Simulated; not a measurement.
## TaSe2

Method: PBE, scalar-relativistic; collinear spin; PAW, 420 eV, Γ-centred 10×10×2 mesh, 0.05 eV Gaussian smearing; PAW files: the program's generated set soft_2.

```
CELL_PARAMETERS angstrom
3.47107 0.00000 0.00000
-1.73554 3.00604 0.00000
0.00000 0.00000 14.25979
ATOMIC_POSITIONS crystal
Ta 0.00000 0.00000 0.25000
Ta 0.00000 0.00000 0.75000
Se 0.33333 0.66667 0.13244
Se 0.66667 0.33333 0.63244
Se 0.33333 0.66667 0.36756
Se 0.66667 0.33333 0.86756
```

The chain of runs began from a cell as deposited in COD, expanded in volume. The relaxation kept the space group but changed the cell's proportions, one axis by 7 % at equal volume, so the results may not describe the measured structure. The database's entry of this formula in the relaxed cell's space group, P6_3/mmc, has axes of 3.430 × 3.430 × 12.710 Å and 21.58 Å³/atom (1965), the relaxed one 3.471 × 3.471 × 14.260 Å and 24.80.

Magnetic state: weakly polarised, site spin moments Ta -0.06 μB.

The geometry was relaxed with PBE and stays fixed; the gap of the first row includes a band path, the others are on their meshes. A negative pressure means that the level wants a smaller cell.

```json
{"level": "PBE", "k-mesh": "10×10×2", "gap (eV)": "metal", "P (GPa)": "0.0", "largest spin moment (μB)": "0.06", "rough cost (core-min)": "–"}
```

**Question.** One more run on this cell gave a gap of zero (metallic), a pressure of -5.7 GPa, a largest spin moment of 0.00 μB. Which level was it?
A. PBEsol (10×10×2)
B. r²SCAN (10×10×2, 500 eV)
C. PBE with spin–orbit coupling, moments started along [001] (10×10×2)
D. LDA (10×10×2)

**Answer.** D.

**Question.** One more run on this cell gave a gap of zero (metallic), a pressure of -0.8 GPa, a largest spin moment of 0.46 μB. Which level was it?
A. LDA (10×10×2)
B. PBEsol (10×10×2)
C. r²SCAN (10×10×2, 500 eV)
D. PBE with spin–orbit coupling, moments started along [001] (10×10×2)

**Answer.** C.

The levels offered and not asked for:
```json
{"level": "PBEsol", "k-mesh": "10×10×2", "gap (eV)": "metal", "P (GPa)": "-3.5", "largest spin moment (μB)": "0.04", "rough cost (core-min)": "–"}
{"level": "PBE with spin–orbit coupling, moments started along [001]", "k-mesh": "10×10×2", "gap (eV)": "metal", "P (GPa)": "-0.1", "largest spin moment (μB)": "0.00", "rough cost (core-min)": "7"}
```

**Why the levels differ.**

The pressures rise from LDA over PBEsol to PBE. The gradient terms favour an uneven density and so weaken the binding; PBEsol's are smaller than PBE's, and LDA has none.

Site moments are integrated over atomic spheres, and over Gaussian weights of 0.5 Å with spin–orbit coupling, which catches less, so rows with and without it don't compare exactly; the coupling itself also lowers spin moments.

The run wasn't fully tested for a lower electronic state. So small a moment in a metal hangs on mesh and smearing, and semilocal functionals can overstate it, so the real crystal may have none. The structure is built of weakly bound layers, and this functional has no dispersion term, so their spacing and all that hangs on it (volume, the soft elastic constants, low modes, dielectric constants) are poorly given.

Levels after the first row that show no cost went on from its state.

Pressures are a third of the stress tensor's trace; costs are rough, on shared cores (Intel(R) Xeon(R) Platinum 8259CL CPU @ 2.50GHz (Skylake/Cascade Lake)).

The metallic result at every level fits the electron count: formally Ta(IV) is d¹, and trigonal-prismatic coordination leaves one electron per Ta in a half-filled band of mainly d_z² character, mixed with in-plane d states. The relaxed cell shows the contrast in bonding: a stays near the database value, at 3.471 against 3.430 Å, held by covalent Ta–Se bonds within the layers, while c grows from 12.710 to 14.260 Å as the gap between them opens. The contraction that LDA asks for would therefore probably fall mostly along c.

The moment of 0.46 μB with r²SCAN disagrees with the known absence of magnetic order in bulk 2H-TaSe2. The likely cause is the functional's tendency to exaggerate exchange splitting in itinerant metals, to which a narrow, half-filled d band is particularly susceptible; it is no evidence of local-moment magnetism. The charge-density wave known at low temperature needs a larger in-plane supercell, so these runs can't test the undistorted layer's stability against it.
